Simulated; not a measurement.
Bi2Te2S, 5 atoms in the cell. The typed cell holds 5 atoms: a = 4.442 Å, b = 4.445 Å, c = 9.558 Å, α = 79.97°, β = 78.40°, γ = 89.96°. The cell comes from a database or a generator and needn't be the stable form of this composition.

| Quantity | Value |
| --- | --- |
| Program | unnamed code |
| Task | phonons |
| Functional | PBE |
| Potentials or basis | built-in PAW |
| Cutoff | 420 eV (not typed: the program's choice for these potentials) |
| k mesh | 6 × 6 × 4 |
| Occupations | fermi-dirac, width 0.05 eV |
| Spin | no spin polarisation |

Potentials or basis: built-in PAW.

The run is started by

```bash
$ dft run input.yaml --threads 2 --pin off --max-ram 5632MiB --backend cpu --events-out ev --progress --plain --runs-dir out
```

Hardware: 2 threads of Arm Neoverse V1, on a shared host.

Q: How long does it take, and how much memory?

A: It took 5 min on 2 threads of Arm Neoverse V1 (shared host), peak memory 2.1 GiB. Counts: scf iterations 11, plane waves 3581, k points 76, bands 41.
